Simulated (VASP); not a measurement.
**B5W2 in VASP: the effect of strain**

B5W2:

```xyz
7
Lattice="1.5055 0.8692 6.6976 -1.5055 0.8692 6.6976 0.0000 -1.7384 6.6976" Properties=species:S:1:pos:R:3 pbc="T T T"
W     0.0000    0.0000   18.5858
W     0.0000    0.0000    1.5070
B     0.0000    0.0000   10.0464
B     0.0000    0.0000   13.4019
B     0.0000    0.0000    6.6909
B     0.0000    0.0000   16.3555
B     0.0000    0.0000    3.7373
```

The cell isn't the ideal one: strain = -0.04.

Alike in all runs:

| Property | Result |
| --- | --- |
| Program | VASP 6.6.1 |
| Task | relaxation of the atoms |
| Functional | PBE |
| Potentials or basis | VASP PAW PBE potentials, release 64 (W_sv, B) |
| Cutoff | 520 eV |
| k mesh | 7 × 7 × 7 |
| Occupations | fermi-dirac, width 0.05 eV |
| Spin | no spin polarisation |
| Strain kind | uniaxial_z |
| Further INCAR settings | ALGO = Fast; EDIFF = 1e-06; IBRION = 2; EDIFFG = -0.01; NSW = 40 |

Each run relaxes the cell or the atoms first.

Problem. One run gave: pressure 24.4 GPa. Which strain did it use?
A. 0.01
B. 0
C. -0.01
D. -0.04
E. -0.02

Solution. A.

```csv
strain,pressure (GPa)
-0.04,47.9
-0.02,37.6
-0.01,32.9
0,28.5
0.01,24.4
```

Cost: 5 timed runs behind this (PBE relaxation; inputs of 7 atoms) needed 26 to 32 min of wall time each (median 30 min), on one MPI rank of Intel Xeon Platinum 8259CL (Skylake/Cascade Lake). Launch command: `mpirun -np 1 vasp_std > vasp.out`. The hosts were shared, so the times are rough.
